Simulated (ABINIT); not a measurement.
# Te2W (P6_3/mmc) in ABINIT: notebook

The runs below take Te2W through band structure, with r2SCAN, TB-mBJ.

Program: ABINIT 10.8.3 (patched build). These are calculated values, not measurements. Logs are shortened: lines on timing, memory, paths and dates and some standing lists are left out, and cuts for length are marked. The log counts tension as positive stress, the text compression.

**1. The crystal as given**

The structure is hexagonal, space group P6_3/mmc (No. 194). Conventional cell: a = 3.562 Å, b = 3.562 Å, c = 14.847 Å, α = 90.00°, β = 90.00°, γ = 120.00°. Around W (site symmetry -6m2) lie 6 Te at 2.73 Å. Te (site symmetry 3m) is surrounded by 3 W at 2.73 Å.

Measurements of this composition are mostly on another form, of space group No. 31.

**2. Band structure, r2SCAN**

Contents of run.abi:

```
# Datasets: ground state, then fixed potential
ndtset 2

# Pseudopotentials
pp_dirpath "./"
pseudos "W.GGA_PBE-JTH.xml, Te.GGA_PBE-JTH.xml"

# Structure
acell 3*1.0
rprim
     6.7303477444     0.0000000000     0.0000000000
    -3.3651738722     5.8286521231     0.0000000000
     0.0000000000     0.0000000000    28.0571902835
ntypat 2
znucl 74 52
natom 6
typat 1 1 2 2 2 2
xred
     0.6666666667     0.3333333333     0.7500000000
     0.3333333333     0.6666666667     0.2500000000
     0.3333333333     0.6666666667     0.6291849000
     0.6666666667     0.3333333333     0.3708151000
     0.6666666667     0.3333333333     0.1291849000
     0.3333333333     0.6666666667     0.8708151000

# Plane-wave basis
ecut 19.0
pawecutdg 38.0

# Exchange and correlation
ixc -497498
usekden 1
pawxcdev 0

# Bands and occupations
occopt 3
tsmear 0.00183747

# SCF cycle
nstep 100

# Output
iomode 3
prtwf 0
prteig 0
prtebands 0
enunit 1
prtden1 1
prtkden1 1

# Dataset 1
kptopt1 1
ngkpt1 9 9 2
nshiftk1 1
shiftk1 0.0 0.0 0.0
nband1 32
tolvrs1 1.0e-7

# Dataset 2: bands along G-M-K-G-A-L-H-A
iscf2 -2
getden2 1
getkden2 1
nband2 38
nbdbuf2 4
tolwfr2 1.0e-11
kptopt2 -7
ndivsm2 8
prteig2 1
kptbounds2
     0.0000000000     0.0000000000     0.0000000000
     0.5000000000     0.0000000000     0.0000000000
     0.3333333333     0.3333333333     0.0000000000
     0.0000000000     0.0000000000     0.0000000000
     0.0000000000     0.0000000000     0.5000000000
     0.5000000000     0.0000000000     0.5000000000
     0.3333333333     0.3333333333     0.5000000000
     0.0000000000     0.0000000000     0.5000000000
```

Potentials or basis: JTH PAW PBE v2.0.

The run is started by

```bash
$ mpirun --bind-to none -np 4 abinit run.abi > log 2>&1
```

run.abo:

```text
.Version 10.8.3 of ABINIT
 DATASET    1 : space group P6_3/m m c (#194); Bravais hP (primitive hexag.)
================================================================================
 Values of the parameters that define the memory need for DATASET  1.
     intxc =       0    ionmov =       0      iscf =      17    lmnmax =      18
     lnmax =       6     mgfft =     120  mpssoang =       3    mqgrid =    7786
     natom =       6  nloc_mem =       2    nspden =       1   nspinor =       1
    nsppol =       1      nsym =      24    n1xccc =       1    ntypat =       2
    occopt =       3   xclevel =       2
       mpw =        4405          nfft =      108000          nkpt =          24
Pmy_natom=         2
 PAW method is used; the additional fine FFT grid is defined by:
   mgfftf=       160    nfftf =    256000
================================================================================
================================================================================

 DATASET    2 : space group P6_3/m m c (#194); Bravais hP (primitive hexag.)
================================================================================
 Values of the parameters that define the memory need for DATASET  2.
     intxc =       0    ionmov =       0      iscf =      -2    lmnmax =      18
     lnmax =       6     mgfft =     120  mpssoang =       3    mqgrid =    7786
     natom =       6  nloc_mem =       2    nspden =       1   nspinor =       1
    nsppol =       1      nsym =      24    n1xccc =       1    ntypat =       2
    occopt =       3   xclevel =       2
       mpw =        4423          nfft =      108000          nkpt =         219
Pmy_natom=         2
 PAW method is used; the additional fine FFT grid is defined by:
   mgfftf=       160    nfftf =    256000
================================================================================
================================================================================

--------------------------------------------------------------------------------
------------- Echo of variables that govern the present computation ------------
--------------------------------------------------------------------------------
 -outvars: echo values of preprocessed input variables --------
            acell      1.0000000000E+00  1.0000000000E+00  1.0000000000E+00 Bohr
              amu      1.83850000E+02  1.27600000E+02
             ecut      1.90000000E+01 Hartree
           enunit           1
           getden1          0
           getden2          1
          getkden1          0
          getkden2          1
             iscf1         17
             iscf2         -2
                       outvar_i_n : Printing only first  50 k-points.
              ixc     -497498
           jdtset        1    2
                       outvar_i_n : Printing only first  50 k-points.
           kptopt1          1
           kptopt2         -7
         kptrlatt        9    0    0      0    9    0      0    0    2
          kptrlen1     5.61143806E+01
          kptrlen2     3.00000000E+01
            natom           6
            nband1         32
            nband2         38
           nbdbuf1          0
           nbdbuf2          4
           ndtset           2
           ndivsm1          0
           ndivsm2          8
            ngfft          30      30     120
          ngfftdg          40      40     160
             nkpt1         24
             nkpt2        219
            nstep         100
             nsym          24
           ntypat           2
           occopt           3
        pawecutdg      3.80000000E+01 Hartree
         pawxcdev           0
        prtebands           0
           prteig1          0
           prteig2          1
          prtkden           1
            prtwf           0
            rprim      6.7303477444E+00  0.0000000000E+00  0.0000000000E+00
                      -3.3651738722E+00  5.8286521231E+00  0.0000000000E+00
                       0.0000000000E+00  0.0000000000E+00  2.8057190283E+01
           shiftk1     0.00000000E+00  0.00000000E+00  0.00000000E+00
           shiftk2     5.00000000E-01  5.00000000E-01  5.00000000E-01
          spgroup         194
           tolvrs1     1.00000000E-07
           tolvrs2     0.00000000E+00
           tolwfr1     0.00000000E+00
           tolwfr2     1.00000000E-11
           tsmear      1.83747000E-03 Hartree
            typat      1  1  2  2  2  2
          usekden           1
           useylm           1
[... 3153 lines left out ...]

--- !ResultsGS
iteration_state: {dtset: 2, }
comment   : Summary of ground state results
lattice_vectors:
- [  6.7303477,   0.0000000,   0.0000000, ]
- [ -3.3651739,   5.8286521,   0.0000000, ]
- [  0.0000000,   0.0000000,  28.0571903, ]
lattice_lengths: [   6.73035,    6.73035,   28.05719, ]
lattice_angles: [ 90.000,  90.000, 120.000, ] # degrees, (23, 13, 12)
lattice_volume:   1.1006515E+03
convergence: {deltae:  0.000E+00, res2:  0.000E+00, residm:  9.995E-12, diffor:  0.000E+00, }
etotal    :   5.12840361E+00
entropy   :   0.00000000E+00
fermie    :  -1.37485686E-01
cartesian_stress_tensor: null
pressure_GPa: null
xred      :
- [  6.6667E-01,   3.3333E-01,   7.5000E-01,  W]
- [  3.3333E-01,   6.6667E-01,   2.5000E-01,  W]
- [  3.3333E-01,   6.6667E-01,   6.2918E-01, Te]
- [  6.6667E-01,   3.3333E-01,   3.7082E-01, Te]
- [  6.6667E-01,   3.3333E-01,   1.2918E-01, Te]
- [  3.3333E-01,   6.6667E-01,   8.7082E-01, Te]
cartesian_forces: null
force_length_stats: {min: null, max: null, mean: null, }
...

 Integrated electronic density in atomic spheres:
 ------------------------------------------------
 Atom  Sphere_radius  Integrated_density
    1        2.41189         11.60081849
    2        2.41189         11.60081849
    3        2.31107          3.18594400
    4        2.31107          3.18594400
    5        2.31107          3.18594400
    6        2.31107          3.18594400

================================================================================

 ----iterations are completed or convergence reached----

 Mean square residual over all n,k,spin=   59.910E-13; max=  99.951E-13
 reduced coordinates (array xred) for    6 atoms
       0.666666666667      0.333333333333      0.750000000000
       0.333333333333      0.666666666667      0.250000000000
       0.333333333333      0.666666666667      0.629184900000
       0.666666666667      0.333333333333      0.370815100000
       0.666666666667      0.333333333333      0.129184900000
       0.333333333333      0.666666666667      0.870815100000

 cartesian coordinates (angstrom) at end:
    1      1.78077332268635     1.02812995724447    11.13541926744356
    2      0.00000000000000     2.05625991448895     3.71180642248119
    3      0.00000000000000     2.05625991448895     9.34165021099274
    4      1.78077332268635     1.02812995724447     5.50557547893201
    5      1.78077332268635     1.02812995724447     1.91803736603036
    6      0.00000000000000     2.05625991448895    12.92918832389439
 length scales=  1.000000000000  1.000000000000  1.000000000000 bohr
              =  0.529177210544  0.529177210544  0.529177210544 angstroms
 Eigenvalues (   eV  ) for nkpt= 219  k points:
 kpt#   1, nband= 38, wtk=  1.00000, kpt=  0.0000  0.0000  0.0000 (reduced coord)
 -80.31990  -80.31990  -43.85348  -43.85348  -43.83297  -43.83297  -43.83297  -43.83297
 -18.03976  -17.92147  -16.79053  -16.56567  -10.59362   -9.83748   -7.22576   -6.36182
  -6.36182   -6.35540   -6.35540   -5.40085   -5.40085   -5.38182   -5.38182   -5.34958
  -5.12317   -4.31555   -1.20026   -1.20026   -1.15549   -1.15549   -0.95249   -0.95249
  -0.82952   -0.82952    0.90293    1.77549    2.97290    4.05444
 kpt#   2, nband= 38, wtk=  1.00000, kpt=  0.0128  0.0000  0.0000 (reduced coord)
 -80.31989  -80.31989  -43.85345  -43.85344  -43.83314  -43.83314  -43.83301  -43.83301
 -18.03725  -17.91897  -16.78888  -16.56412  -10.59078   -9.83466   -7.22729   -6.36869
  -6.36218   -6.35986   -6.35336   -5.46155   -5.40482   -5.38570   -5.38328   -5.29313
  -5.12261   -4.31754   -1.20906   -1.19741   -1.16441   -1.15150   -0.96351   -0.95810
  -0.84802   -0.83444    0.91870    1.78854    2.97616    4.05497
 kpt#   3, nband= 38, wtk=  1.00000, kpt=  0.0256  0.0000  0.0000 (reduced coord)
 -80.31987  -80.31987  -43.85335  -43.85335  -43.83364  -43.83364  -43.83313  -43.83313
 -18.02975  -17.91147  -16.78392  -16.55947  -10.58228   -9.82624   -7.23189   -6.38923
  -6.38239   -6.35397   -6.34721   -5.54558   -5.41665   -5.39727   -5.38773   -5.22200
  -5.12095   -4.32355   -1.23470   -1.19062   -1.18890   -1.13969   -0.99592   -0.97477
[... 1283 lines left out ...]
  -4.50615   -4.50615   -1.21968   -1.21968   -1.17061   -1.17061   -0.94236   -0.94236
  -0.90637   -0.90637    1.45269    1.45269    3.30855    3.30859
 kpt# 218, nband= 38, wtk=  1.00000, kpt=  0.0076  0.0076  0.5000 (reduced coord)
 -80.31988  -80.31988  -43.85344  -43.85344  -43.83314  -43.83314  -43.83301  -43.83301
 -17.98231  -17.98231  -16.67329  -16.67329  -10.26149  -10.26149   -6.46536   -6.46536
  -6.36558   -6.36558   -6.35653   -6.35653   -5.39541   -5.39541   -5.39195   -5.39195
  -4.50473   -4.50473   -1.19269   -1.19269   -1.18019   -1.18019   -0.90015   -0.90015
  -0.89082   -0.89082    1.41110    1.41110    3.30372    3.30402
 kpt# 219, nband= 38, wtk=  1.00000, kpt=  0.0000  0.0000  0.5000 (reduced coord)
 -80.31988  -80.31988  -43.85347  -43.85347  -43.83296  -43.83296  -43.83296  -43.83296
 -17.98493  -17.98493  -16.67498  -16.67498  -10.26440  -10.26440   -6.46164   -6.46164
  -6.35860   -6.35860   -6.35860   -6.35860   -5.39127   -5.39127   -5.39127   -5.39127
  -4.50430   -4.50430   -1.18344   -1.18344   -1.18344   -1.18344   -0.88559   -0.88559
  -0.88559   -0.88559    1.39680    1.39680    3.30214    3.30218

== END DATASET(S) ==============================================================
================================================================================

 -outvars: echo values of variables after computation  --------
            acell      1.0000000000E+00  1.0000000000E+00  1.0000000000E+00 Bohr
           etotal1     5.1284036075E+00
            fcart1    -2.1670740026E-28  2.8872940586E-29  2.3992470343E-30
                      -5.6677320068E-29 -2.4830728904E-28 -2.3992470343E-30
                      -5.6677320068E-29 -1.5591387916E-28 -2.6020543051E-03
                       2.6338284032E-28  3.9844658009E-28  2.6020543051E-03
                       3.3339600040E-30 -1.9056140787E-28 -2.6020543051E-03
                       6.3345240076E-29  1.6746305540E-28  2.6020543051E-03
            rprim      6.7303477444E+00  0.0000000000E+00  0.0000000000E+00
                      -3.3651738722E+00  5.8286521231E+00  0.0000000000E+00
                       0.0000000000E+00  0.0000000000E+00  2.8057190283E+01
           strten1    -2.2579301523E-05 -2.2579302674E-05 -1.8332942098E-05
                       0.0000000000E+00  0.0000000000E+00  0.0000000000E+00
           xangst      1.7807733227E+00  1.0281299572E+00  1.1135419267E+01
                       8.6908182225E-18  2.0562599145E+00  3.7118064225E+00
                       8.6908182225E-18  2.0562599145E+00  9.3416502110E+00
                       1.7807733227E+00  1.0281299572E+00  5.5055754789E+00
                       1.7807733227E+00  1.0281299572E+00  1.9180373660E+00
                       8.6908182225E-18  2.0562599145E+00  1.2929188324E+01
             xred      6.6666666667E-01  3.3333333333E-01  7.5000000000E-01
                       3.3333333333E-01  6.6666666667E-01  2.5000000000E-01
                       3.3333333333E-01  6.6666666667E-01  6.2918490000E-01
                       6.6666666667E-01  3.3333333333E-01  3.7081510000E-01
                       6.6666666667E-01  3.3333333333E-01  1.2918490000E-01
                       3.3333333333E-01  6.6666666667E-01  8.7081510000E-01
 Calculation completed.
```

Run time: 12 min. Hardware: 4 MPI ranks of Arm Neoverse V2, shared host; peak memory 1.2 GiB.

Results:

| Item | Value |
| --- | --- |
| Free energy | 139.5510 eV |
| Pressure | 0.6 GPa |
| Largest force | 0.134 eV/Å |
| Band gap on the k mesh | 1.05 eV, direct |
| Band gap along the path | 1.05 eV, direct |
| Valence electrons inside the program's atomic spheres | W 11.60; Te 3.19 |

Forces in eV/Å, atoms in the order of the input:
```
W    0.000  0.000  0.000
W    0.000  0.000  0.000
Te   0.000  0.000 -0.134
Te   0.000  0.000  0.134
Te   0.000  0.000 -0.134
Te   0.000  0.000  0.134
```

Levels at the corners of the path, in eV from the valence-band top:
```
point  band 24  band 25  band 26  band 27  band 28  band 29
    Γ    -1.11    -0.88    -0.08     3.04     3.04     3.08
    M    -1.10    -0.88    -0.76     1.71     1.74     1.98
    K    -2.09    -0.15     0.00     1.05     1.05     1.76
    Γ    -1.11    -0.88    -0.08     3.04     3.04     3.08
    A    -1.15    -0.27    -0.27     3.06     3.06     3.06
    L    -1.12    -0.82    -0.82     1.73     1.73     2.07
    H    -2.14    -0.08    -0.08     1.05     1.05     2.10
    A    -1.15    -0.27    -0.27     3.06     3.06     3.06
```

Caveat: totals of a meta-GGA on PAW files have another zero than those of a GGA; the PAW data sets were made with another functional, which shifts forces and pressure a little; spin-orbit coupling is left out, which moves the levels of the heavy elements. r2SCAN opens gaps a little over a GGA but as a rule still falls short of measured ones.

**3. Band structure, TB-mBJ**

run.abi: that of step 2 with these lines changed.

```diff
@@ -5,3 +5,3 @@
 pp_dirpath "./"
-pseudos "W.GGA_PBE-JTH.xml, Te.GGA_PBE-JTH.xml"
+pseudos "W.LDA_PW-JTH.xml, Te.LDA_PW-JTH.xml"
 
@@ -30,3 +30,3 @@
 # Exchange and correlation
-ixc -497498
+ixc -208012
 usekden 1
@@ -40,2 +40,5 @@
 nstep 100
+diemix 0.3
+optforces 0
+optstress 0
 
@@ -52,3 +55,3 @@
 kptopt1 1
-ngkpt1 9 9 2
+ngkpt1 8 8 2
 nshiftk1 1
```

Potentials or basis: JTH PAW LDA v2.0.

The run is started by

```bash
$ mpirun --bind-to none -np 4 abinit run.abi > log 2>&1
```

Run time: 18 min. Hardware: 4 MPI ranks of Arm Neoverse V2, shared host; peak memory 1.3 GiB.

The run converged. Its results:

| Property | Result |
| --- | --- |
| Band gap on the k mesh | 1.30 eV, indirect (least direct gap 1.35 eV) |
| Band gap along the path | 1.02 eV, direct |
| Valence electrons inside the program's atomic spheres | W 11.57; Te 3.22 |

Levels at the corners of the path, in eV from the valence-band top:
| point | band 24 | band 25 | band 26 | band 27 | band 28 | band 29 |
| --- | --- | --- | --- | --- | --- | --- |
| Γ | -1.16 | -0.79 | -0.10 | 2.88 | 2.88 | 2.93 |
| M | -1.03 | -0.90 | -0.79 | 1.63 | 1.66 | 1.94 |
| K | -2.09 | -0.11 | 0.00 | 1.02 | 1.02 | 1.84 |
| Γ | -1.16 | -0.79 | -0.10 | 2.88 | 2.88 | 2.93 |
| A | -1.19 | -0.28 | -0.28 | 2.90 | 2.90 | 2.90 |
| L | -1.05 | -0.85 | -0.85 | 1.65 | 1.65 | 2.00 |
| H | -2.14 | -0.06 | -0.06 | 1.02 | 1.02 | 2.12 |
| A | -1.19 | -0.28 | -0.28 | 2.90 | 2.90 | 2.90 |

Caveat: the constant c of TB-mBJ comes from the pseudo density here, which moves gaps by up to 0.3 eV between sets of potentials; the PAW data sets were made with another functional, which shifts forces and pressure a little; spin-orbit coupling is left out, which moves the levels of the heavy elements; the mesh misses the band edges, which the band path finds closer together.
